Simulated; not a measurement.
Density of states of SiO2 (Ima2, a = 9.783 Å, b = 8.536 Å, c = 5.090 Å, α = 90.00°, β = 90.00°, γ = 90.00°), in states per eV and primitive cell, averaged over bins of 0.5 eV. Level of theory: DFT LDA, scalar-relativistic, plane waves, PAW.

Cutoff 420 eV; k points 6×6×6 on the computed 12-atom cell (Γ-centred); Gaussian smearing, width 0.02 eV; no spin polarisation.

The cell is relaxed at this level. The states (both spins) are summed by tetrahedra on a 9×9×9 mesh at the self-consistent density. Energies are bin centres; the table starts no lower than −8 eV and ends at 6 eV, or lower where the solved bands end.

The gap is 5.67 eV at this level, with the zero inside it.

| E − E_F (eV) | total | O 2p | Si 3p | O 2s | Si 3s |
| --- | --- | --- | --- | --- | --- |
| -7.80 | 6.29 | 5.03 | 1.16 | 0.01 | 0.01 |
| -7.30 | 0.00 | 0.00 | 0.00 | 0.00 | 0.00 |
| -6.80 | 0.00 | 0.00 | 0.00 | 0.00 | 0.00 |
| -6.30 | 5.77 | 4.52 | 0.68 | 0.44 | 0.03 |
| -5.80 | 2.64 | 2.23 | 0.23 | 0.12 | 0.00 |
| -5.30 | 10.84 | 9.78 | 0.60 | 0.19 | 0.01 |
| -4.80 | 11.90 | 10.96 | 0.52 | 0.16 | 0.01 |
| -4.30 | 10.98 | 10.33 | 0.32 | 0.12 | 0.01 |
| -3.80 | 9.62 | 9.07 | 0.24 | 0.14 | 0.01 |
| -3.30 | 7.46 | 7.21 | 0.08 | 0.07 | 0.01 |
| -2.80 | 4.79 | 4.73 | 0.02 | 0.01 | 0.00 |
| -2.30 | 0.00 | 0.00 | 0.00 | 0.00 | 0.00 |
| -1.80 | 0.00 | 0.00 | 0.00 | 0.00 | 0.00 |
| -1.30 | 0.00 | 0.00 | 0.00 | 0.00 | 0.00 |
| -0.80 | 0.00 | 0.00 | 0.00 | 0.00 | 0.00 |
| -0.30 | 0.00 | 0.00 | 0.00 | 0.00 | 0.00 |
| 0.20 | 0.00 | 0.00 | 0.00 | 0.00 | 0.00 |
| 0.70 | 0.00 | 0.00 | 0.00 | 0.00 | 0.00 |
| 1.20 | 0.00 | 0.00 | 0.00 | 0.00 | 0.00 |
| 1.70 | 0.00 | 0.00 | 0.00 | 0.00 | 0.00 |
| 2.20 | 0.00 | 0.00 | 0.00 | 0.00 | 0.00 |
| 2.70 | 0.02 | 0.00 | 0.00 | 0.00 | 0.01 |
| 3.20 | 0.45 | 0.02 | 0.05 | 0.07 | 0.16 |
| 3.70 | 0.92 | 0.05 | 0.19 | 0.15 | 0.27 |
| 4.20 | 1.09 | 0.07 | 0.29 | 0.18 | 0.27 |
| 4.70 | 1.71 | 0.12 | 0.60 | 0.26 | 0.29 |
| 5.20 | 2.27 | 0.17 | 0.86 | 0.32 | 0.30 |
| 5.70 | 4.11 | 0.32 | 1.68 | 0.50 | 0.37 |

The columns after the total are the Löwdin projections on the occupied valence shells of the potentials. The rest of the total lies in shells that are empty in the free atom, which aren't projected, and between the atoms.

This form isn't the usual stable structure of the compound.

Cost: 1 run of about 4.5 core-minutes, on Oxide Virtual Turin-like Processor (Zen 5) (shared hosts).